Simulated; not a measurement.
## CaF2: random displacements

All numbers below come from DFT r2SCAN, scalar-relativistic, plane waves, PAW. The runs took a 500 eV cutoff, a Γ-centred 4×4×4 mesh and Gaussian smearing (0.05 eV). No spin polarisation. Energies are free energies at this smearing, counted from the undisturbed cell; pressure is positive in compression.

Reference structure (as given, not relaxed at this level):

```
Ca F
1.0
     5.46250    0.00000    0.00000
     0.00000   -5.46250    0.00000
     0.00000    0.00000   -5.46250
Ca F
4 8
Direct
  0.00000 0.50000 0.50000
  0.50000 0.00000 0.50000
  0.50000 0.50000 0.00000
  0.00000 0.00000 0.00000
  0.25000 0.25000 0.25000
  0.75000 0.75000 0.25000
  0.75000 0.25000 0.75000
  0.25000 0.75000 0.75000
  0.75000 0.75000 0.75000
  0.25000 0.25000 0.75000
  0.25000 0.75000 0.25000
  0.75000 0.25000 0.25000
```

The atoms are displaced (Å, in the unstrained cell):

```tsv
atom	ux	uy	uz
Ca1	-0.089	-0.646	0.257
Ca2	0.140	0.683	-0.113
Ca3	-0.004	0.199	-0.244
Ca4	-0.053	0.010	0.118
F5	-0.098	0.125	0.034
F6	-0.050	0.162	0.265
F7	0.525	0.267	-0.047
F8	-0.174	-0.067	0.238
F9	-0.341	-0.012	-0.462
F10	0.033	-0.122	-0.382
F11	0.002	-0.098	-0.127
F12	0.109	-0.501	0.462
```

Strain (Voigt, engineering shear): (-0.0110, 0.0113, 0.0189, -0.0811, -0.0018, -0.0244).

(1) What are the energy change, the stress and the forces?

Results:

(1) ΔE = 741.2 meV/atom; stress (xx, yy, zz, yz, xz, xy; compression positive) (26.26, 11.50, 21.08, -4.35, -10.77, 3.34) GPa; gap on the mesh 4.95 eV.
```csv
atom,Fx (eV/Å),Fy,Fz
Ca1,-0.01,5.05,-1.26
Ca2,-0.80,-3.73,-0.59
Ca3,-6.86,-1.84,3.93
Ca4,2.16,0.33,-2.82
F5,0.42,-0.48,-1.48
F6,0.18,-4.14,-2.53
F7,-3.31,-1.47,4.12
F8,0.20,-0.15,-1.74
F9,0.37,0.39,2.89
F10,0.83,0.74,1.70
F11,0.69,0.00,2.18
F12,6.13,5.30,-4.41
```

Cost: 1 run of about 1.3 core-minutes, on Arm Neoverse V1 (shared hosts).